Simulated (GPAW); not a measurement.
# RbAu (Pm-3m) in GPAW: a series of runs

One crystal, RbAu, is run at these levels: LDA, r2SCAN; tasks: equation of state, band structure.

All numbers are computed with GPAW 26.7.0; they aren't measurements. Logs are shortened: lines on timing, memory, paths and dates and some standing lists are left out, and cuts for length are marked. The log counts tension as positive stress, the text compression.

## Step 1: The crystal as given

It takes space group Pm-3m (No. 221, cubic). The conventional cell has a = 4.098 Å, b = 4.098 Å, c = 4.098 Å, α = 90.00°, β = 90.00°, γ = 90.00°. Au (site symmetry m-3m) is surrounded by 8 Rb at 3.55 Å. Rb (site symmetry m-3m) is surrounded by 8 Au at 3.55 Å.

## Step 2: Equation of state, LDA

The input, run.py:

```python
from ase import Atoms
from ase.eos import EquationOfState
from ase.io import Trajectory
from ase.units import GPa
from gpaw import GPAW, PW

atoms = Atoms(['Au', 'Rb'],
              cell=[[4.098, 0.0, 0.0],
                    [0.0, 4.098, 0.0],
                    [0.0, 0.0, 4.098]],
              scaled_positions=[[0.0, 0.0, 0.0],
                                [0.5, 0.5, 0.5]],
              pbc=True)

traj = Trajectory('eos.traj', 'w')
volumes, energies = [], []
for x in [0.94, 0.96, 0.98, 1.0, 1.02, 1.04, 1.06]:
    a = atoms.copy()
    a.set_cell(atoms.cell * x**(1 / 3), scale_atoms=True)
    calc = GPAW(mode=PW(600),
                xc='LDA',
                kpts={'size': (7, 7, 7), 'gamma': True},
                occupations={'name': 'fermi-dirac', 'width': 0.05},
                nbands=20,
                convergence={'density': 1e-05, 'energy': 1e-05},
                maxiter=150,
                txt=f'eos-{x:.2f}.txt')
    a.calc = calc
    energies.append(a.get_potential_energy(force_consistent=True))
    volumes.append(a.get_volume())
    p = -a.get_stress()[:3].mean() / GPa
    calc.write(f'eos-{x:.2f}.gpw')
    traj.write(a)
    print(f'{x:.2f} {volumes[-1]:10.4f} A^3 {energies[-1]:14.6f} eV {p:9.3f} GPa', flush=True)

v0, e0, B = EquationOfState(volumes, energies, eos='birchmurnaghan').fit()
print(f'V0 = {v0:.4f} A^3, E0 = {e0:.6f} eV, B0 = {B / GPa:.2f} GPa')
```

Potentials or basis: the program's PAW data sets (release 1.2.1) made for this functional, pw.

The run is started by

```sh
OMP_NUM_THREADS=1 python run.py
```

Standard output:

```text
__  _  _
 | _ |_)|_||  |
 |__||  | ||/\| - 26.7.0

Input parameters:
  mode=PW(ecut=600.0),
  convergence={'density': 1e-05, 'energy': 1e-05},
  kpts=MonkhorstPack(size=(7, 7, 7), gamma=True),
  maxiter=150,
  nbands=20,
  occupations=Occupations(name='fermi-dirac', width=0.05),
  xc=XC(name='LDA')

Diagonalizing LCAO Hamiltonian
Converting LCAO to pw mode
   .---------.
  /|         |
 * |         |
 | |         |
 | |   Rb    |
 | .---------.
 |/         /
 Au--------*

Atoms  # Å, Bohr magnetons
|   | symbol |        x |        y |        z |    initial magnetic moments |
|---|--------|----------|----------|----------|-----------------------------|
| 0 |     Au | 0.000000 | 0.000000 | 0.000000 | ( 0.0000,  0.0000,  0.0000) |
| 1 |     Rb | 2.007172 | 2.007172 | 2.007172 | ( 0.0000,  0.0000,  0.0000) |

Unit cell  # Å
| periodic |        x |        y |        z |  lengths |    angles |
|----------|----------|----------|----------|----------|-----------|
|      yes | 4.014344 | 0.000000 | 0.000000 | 4.014344 | 90.000000 |
|      yes | 0.000000 | 4.014344 | 0.000000 | 4.014344 | 90.000000 |
|      yes | 0.000000 | 0.000000 | 4.014344 | 4.014344 | 90.000000 |

Number of symmetries: 48
Symmetry operations  # r_c * U_cc + t_c -> r_c
|    | kind |            matrix            |
|----|------|------------------------------|
|  0 |  E   |  1, 0, 0,  0, 1, 0,  0, 0, 1 |
|  1 |  σ   |  1, 0, 0,  0, 1, 0,  0, 0,-1 |
|  2 |  σ   |  1, 0, 0,  0, 0, 1,  0, 1, 0 |
|  3 |  C4  |  1, 0, 0,  0, 0, 1,  0,-1, 0 |
|  4 |  C4  |  1, 0, 0,  0, 0,-1,  0, 1, 0 |
|  5 |  σ   |  1, 0, 0,  0, 0,-1,  0,-1, 0 |
|  6 |  σ   |  1, 0, 0,  0,-1, 0,  0, 0, 1 |
|  7 |  C2  |  1, 0, 0,  0,-1, 0,  0, 0,-1 |
|  8 |  σ   |  0, 1, 0,  1, 0, 0,  0, 0, 1 |
|  9 |  C2  |  0, 1, 0,  1, 0, 0,  0, 0,-1 |
| 10 |  C3  |  0, 1, 0,  0, 0, 1,  1, 0, 0 |
| 11 |  S6  |  0, 1, 0,  0, 0, 1, -1, 0, 0 |
| 12 |  S6  |  0, 1, 0,  0, 0,-1,  1, 0, 0 |
| 13 |  C3  |  0, 1, 0,  0, 0,-1, -1, 0, 0 |
| 14 |  C4  |  0, 1, 0, -1, 0, 0,  0, 0, 1 |
| 15 |  S4  |  0, 1, 0, -1, 0, 0,  0, 0,-1 |
| 16 |  C3  |  0, 0, 1,  1, 0, 0,  0, 1, 0 |
| 17 |  S6  |  0, 0, 1,  1, 0, 0,  0,-1, 0 |
| 18 |  σ   |  0, 0, 1,  0, 1, 0,  1, 0, 0 |
| 19 |  C4  |  0, 0, 1,  0, 1, 0, -1, 0, 0 |
| 20 |  C2  |  0, 0, 1,  0,-1, 0,  1, 0, 0 |
| 21 |  S4  |  0, 0, 1,  0,-1, 0, -1, 0, 0 |
| 22 |  S6  |  0, 0, 1, -1, 0, 0,  0, 1, 0 |
| 23 |  C3  |  0, 0, 1, -1, 0, 0,  0,-1, 0 |
| 24 |  S6  |  0, 0,-1,  1, 0, 0,  0, 1, 0 |
| 25 |  C3  |  0, 0,-1,  1, 0, 0,  0,-1, 0 |
| 26 |  C4  |  0, 0,-1,  0, 1, 0,  1, 0, 0 |
| 27 |  σ   |  0, 0,-1,  0, 1, 0, -1, 0, 0 |
| 28 |  S4  |  0, 0,-1,  0,-1, 0,  1, 0, 0 |
| 29 |  C2  |  0, 0,-1,  0,-1, 0, -1, 0, 0 |
| 30 |  C3  |  0, 0,-1, -1, 0, 0,  0, 1, 0 |
| 31 |  S6  |  0, 0,-1, -1, 0, 0,  0,-1, 0 |
| 32 |  C4  |  0,-1, 0,  1, 0, 0,  0, 0, 1 |
| 33 |  S4  |  0,-1, 0,  1, 0, 0,  0, 0,-1 |
| 34 |  S6  |  0,-1, 0,  0, 0, 1,  1, 0, 0 |
| 35 |  C3  |  0,-1, 0,  0, 0, 1, -1, 0, 0 |
| 36 |  C3  |  0,-1, 0,  0, 0,-1,  1, 0, 0 |
| 37 |  S6  |  0,-1, 0,  0, 0,-1, -1, 0, 0 |
| 38 |  σ   |  0,-1, 0, -1, 0, 0,  0, 0, 1 |
| 39 |  C2  |  0,-1, 0, -1, 0, 0,  0, 0,-1 |
| 40 |  σ   | -1, 0, 0,  0, 1, 0,  0, 0, 1 |
| 41 |  C2  | -1, 0, 0,  0, 1, 0,  0, 0,-1 |
| 42 |  C2  | -1, 0, 0,  0, 0, 1,  0, 1, 0 |
| 43 |  S4  | -1, 0, 0,  0, 0, 1,  0,-1, 0 |
| 44 |  S4  | -1, 0, 0,  0, 0,-1,  0, 1, 0 |
| 45 |  C2  | -1, 0, 0,  0, 0,-1,  0,-1, 0 |
| 46 |  C2  | -1, 0, 0,  0,-1, 0,  0, 0, 1 |
[... 66 lines left out ...]
    |   6p |  0.000 |      -0.888 |    1.323 |
    |   5d | 10.000 |      -7.129 |    1.323 |
    |    s |        |      21.163 |    1.323 |
    |    p |        |      26.323 |    1.323 |
    |    d |        |      20.082 |    1.323 |

    Using partial waves for Au as LCAO basis

  Rb:
    name:    Rubidium
    Z:       37.0
    valence: 9
    core:    28
    charge:  0.0  # [|e|]
    compensation charges:
      type: gauss
      rc: 0.38  # [Å]
      lmax: 2
    cutoffs:
      filter: 2.43  # [Å]
      core: 1.99  # [Å]
    projectors
    | kind |    occ | energy [eV] | rcut [Å] |
    |------|--------|-------------|----------|
    |   4s |  2.000 |     -31.956 |    1.376 |
    |   5s |  1.000 |      -2.362 |    1.376 |
    |   4p |  6.000 |     -16.035 |    1.270 |
    |    p |        |      11.177 |    1.270 |
    |    d |        |       0.000 |    1.217 |

    Using partial waves for Rb as LCAO basis

Reference energy: -597320.329646  # eV

eigensolver:
  PPCG
  Converge bands: occupied
  niter=2

density mixing:
  MSR1-Mixer
  Pratt-step length: 0.05
  Maximum mixing coefficient: 0.75
  Old densities: 10
  SVD Regularization: 0.005
  Good broyden scale: 1.0
  Trust region scale: 1.0
  Backstep threshold: 4.0
  History deletion threshold: 6.0
  Fourier metric: weight=20.0, sigma=0.015

occupation numbers:
  Fermi-Dirac:
    width: 0.0500  # eV

poisson solver:
  ecut: 4800.0  # eV

xc functional:
  name: None

convergence criteria:
- Maximum integral of absolute [dens]ity change: 1e-05 electrons / valence electron
- Maximum [total energy] change in last 3 cyles: 1e-05 eV / valence electron
- Maximum integral of absolute [eigenst]ate change: 4e-08 eV^2 / valence electron
maximum number of iterations: 150

SCF iterations
|iter     | |      energy | eigst |  dens |
|---------|-|-------------|-------|-------|
|iter:   1| |   -5.941644 | -0.31 |       |
|iter:   2| |   -5.892944 | -2.71 | -1.27 |
|iter:   3| |   -5.679250 | -1.98 | -1.31 |
|iter:   4| |   -5.672845 | -3.64 | -1.96 |
|iter:   5| |   -5.671932 | -4.08 | -2.27 |
|iter:   6| |   -5.671895 | -5.30 | -2.93 |
|iter:   7| |   -5.671897c| -6.79 | -3.47 |
|iter:   8| |   -5.671897c| -7.61c| -4.57 |
|iter:   9| |   -5.671897c| -8.15c| -5.18c|

Converged in 9 steps
Energy contributions relative to reference atoms: (reference = -597320.329646)

Energy contributions:
  Kinetic:          -7.003546
  Coulomb:           5.787056
  Zero:              0.072019
  External:          0.000000
  Xc:               -4.527424
  Entropy:          -0.000003
  Spinorbit:         0.000000
  ----------------------------
  Free energy:      -5.671898
  Extrapolated:     -5.671897

dipole moment: (-13.936111, -13.936111, -13.936111)  # |e|*Ang

Fermi level: 3.681
Eigenvalues  # (at kpt = [0.000, 0.000, 0.000])
| band index |      eig [eV] | occ [0-2] |
|------------|---------------|-----------|
|          0 |       -23.087 |     2.000 |
|        ... |               |           |
|          2 |        -7.060 |     2.000 |
|          3 |        -7.060 |     2.000 |
|          4 |        -0.456 |     2.000 |
|          5 |         0.516 |     2.000 |
|          6 |         0.516 |     2.000 |
|          7 |         1.103 |     2.000 |
[... 8 lines left out ...]
|         16 |        12.851 |     0.000 |
|         17 |        12.851 |     0.000 |
|        ... |               |           |
|         19 |        17.652 |     0.000 |

Gap: 0.967 eV
Transition (v -> c):
  (s=0, k=19, n=9, [0.43, 0.43, 0.43]) -> (s=0, k=10, n=10, [0.43, 0.00, 0.00])
Direct/indirect transitions are different
Direct gap: 2.196 eV
Transition at: (s=0, k=19, n=9, [0.43, 0.43, 0.43])

Stress tensor  # eV/Ang^3
|        x |        y |        z |
|----------|----------|----------|
| 0.009212 | 0.000000 | 0.000000 |
| 0.000000 | 0.009212 | 0.000000 |
| 0.000000 | 0.000000 | 0.009212 |

# Writing to eos-0.94.gpw (mode='')
```

stdout:

```text
0.94    64.6910 A^3      -5.671898 eV    -1.476 GPa
0.96    66.0674 A^3      -5.658220 eV    -1.766 GPa
0.98    67.4438 A^3      -5.642210 eV    -2.017 GPa
1.00    68.8202 A^3      -5.624196 eV    -2.233 GPa
1.02    70.1966 A^3      -5.604456 eV    -2.419 GPa
1.04    71.5730 A^3      -5.583219 eV    -2.579 GPa
1.06    72.9494 A^3      -5.560713 eV    -2.716 GPa
<dir> UserWarning: The minimum volume of your fit is not in your volumes.  You may not have a minimum in your dataset!
  warnings.warn(
V0 = 59.7949 A^3, E0 = -5.695804 eV, B0 = 22.43 GPa
```

eos-0.96.txt:

```text
SCF iterations
|iter     | |      energy | eigst |  dens |
|---------|-|-------------|-------|-------|
|iter:   1| |   -5.920860 | -0.35 |       |
|iter:   2| |   -5.873810 | -2.72 | -1.27 |
|iter:   3| |   -5.665371 | -1.99 | -1.31 |
|iter:   4| |   -5.659120 | -3.65 | -1.96 |
|iter:   5| |   -5.658253 | -4.07 | -2.27 |
|iter:   6| |   -5.658217 | -5.28 | -2.93 |
[... 48 lines left out ...]
  (s=0, k=19, n=9, [0.43, 0.43, 0.43]) -> (s=0, k=10, n=10, [0.43, 0.00, 0.00])
Direct/indirect transitions are different
Direct gap: 2.229 eV
Transition at: (s=0, k=19, n=9, [0.43, 0.43, 0.43])

Stress tensor  # eV/Ang^3
|        x |        y |        z |
|----------|----------|----------|
| 0.011023 | 0.000000 | 0.000000 |
| 0.000000 | 0.011023 | 0.000000 |
| 0.000000 | 0.000000 | 0.011023 |

# Writing to eos-0.96.gpw (mode='')
```

Run time: 95 s. Hardware: 1 thread of Arm Neoverse V1, shared host; peak memory 0.26 GiB.

What came out:

```
Equilibrium volume : 29.90 Å³/atom (rough: see the caveat)
Bulk modulus       : 22 GPa (rough)
```

Energy against volume, from the lowest point:
| volume (Å³/atom) | energy (meV/atom) |
| --- | --- |
| 32.345 | 0.00 |
| 33.034 | 6.84 |
| 33.722 | 14.84 |
| 34.410 | 23.85 |
| 35.098 | 33.72 |
| 35.786 | 44.34 |
| 36.475 | 55.59 |

Caveat: with these Cu and Au data sets, volumes or pressures lay over 1.5 % or 2 GPa off other programs in two to four cells of ten; the minimum lies near or beyond the end of the volumes run.

## Step 3: Band structure, r2SCAN

The input, run.py:

```python
from ase import Atoms
from ase.dft.bandgap import bandgap
from ase.io import write
from ase.units import GPa
from gpaw import GPAW, PW

atoms = Atoms(['Au', 'Rb'],
              cell=[[4.098, 0.0, 0.0],
                    [0.0, 4.098, 0.0],
                    [0.0, 0.0, 4.098]],
              scaled_positions=[[0.0, 0.0, 0.0],
                                [0.5, 0.5, 0.5]],
              pbc=True)

calc = GPAW(mode=PW(600),
            xc='MGGA_X_R2SCAN+MGGA_C_R2SCAN',
            kpts={'size': (7, 7, 7), 'gamma': True},
            occupations={'name': 'fermi-dirac', 'width': 0.05},
            nbands=20,
            convergence={'density': 1e-05, 'energy': 1e-05},
            maxiter=150,
            txt='gpaw.txt')
atoms.calc = calc
energy = atoms.get_potential_energy()
forces = atoms.get_forces()
stress = atoms.get_stress()
calc.write('gs.gpw')
write('result.traj', atoms)
print(f'Energy: {energy:.6f} eV')
print('Forces (eV/A):')
print(forces.round(4))
print('Stress (GPa):', (stress / GPa).round(3))
print('Fermi level:', round(calc.get_fermi_level(), 4), 'eV')
print(f'Gap: {bandgap(calc)[0]:.4f} eV, direct: {bandgap(calc, direct=True)[0]:.4f} eV')

path = atoms.cell.bandpath('GXMGRX,MR', npoints=60, eps=1e-4)
bs_calc = calc.fixed_density(kpts=path, symmetry='off', nbands=34,
                             convergence={'bands': 'CBM+6.0', 'eigenstates': 1e-6}, txt='bands.txt')
bs = bs_calc.band_structure()
bs.write('bs.json')
print(f'Gap on the path: {bandgap(bs_calc)[0]:.4f} eV')
```

Potentials or basis: GPAW PAW data sets (gpaw-data 1.2.1), pw.

The run is started by

```sh
OMP_NUM_THREADS=1 python run.py
```

Run time: 2.8 min. Hardware: 1 thread of Arm Neoverse V1, shared host; peak memory 0.44 GiB.

The run converged. Its results:

```yaml
Free_energy: -31.5020 eV
Pressure: 0.0 GPa
Band_gap_along_the_path: 0.49 eV, indirect (least direct gap 1.87 eV)
```

Levels at the corners of the path, in eV from the valence-band top:
| point | band 7 | band 8 | band 9 | band 10 | band 11 | band 12 | band 13 | band 14 |
| --- | --- | --- | --- | --- | --- | --- | --- | --- |
| Γ | -3.20 | -2.69 | -2.69 | -2.69 | 5.01 | 5.01 | 6.68 | 6.68 |
| X | -2.76 | -2.76 | -2.66 | -1.64 | 0.49 | 4.99 | 5.25 | 5.25 |
| M | -2.87 | -2.87 | -2.44 | -1.36 | 2.82 | 2.82 | 5.03 | 7.93 |
| Γ | -3.20 | -2.69 | -2.69 | -2.69 | 5.01 | 5.01 | 6.68 | 6.68 |
| R | -2.87 | -2.43 | -2.43 | 0.00 | 1.87 | 1.87 | 1.87 | 8.70 |
| X | -2.76 | -2.76 | -2.66 | -1.64 | 0.49 | 4.99 | 5.25 | 5.25 |
| M | -2.87 | -2.87 | -2.44 | -1.36 | 2.82 | 2.82 | 5.03 | 7.93 |
| R | -2.87 | -2.43 | -2.43 | 0.00 | 1.87 | 1.87 | 1.87 | 8.70 |

Caveat: with these Cu and Au data sets, volumes or pressures lay over 1.5 % or 2 GPa off other programs in two to four cells of ten; the PAW data sets were made with another functional, which shifts forces and pressure a little; spin-orbit coupling is left out, which moves the levels of the heavy elements.
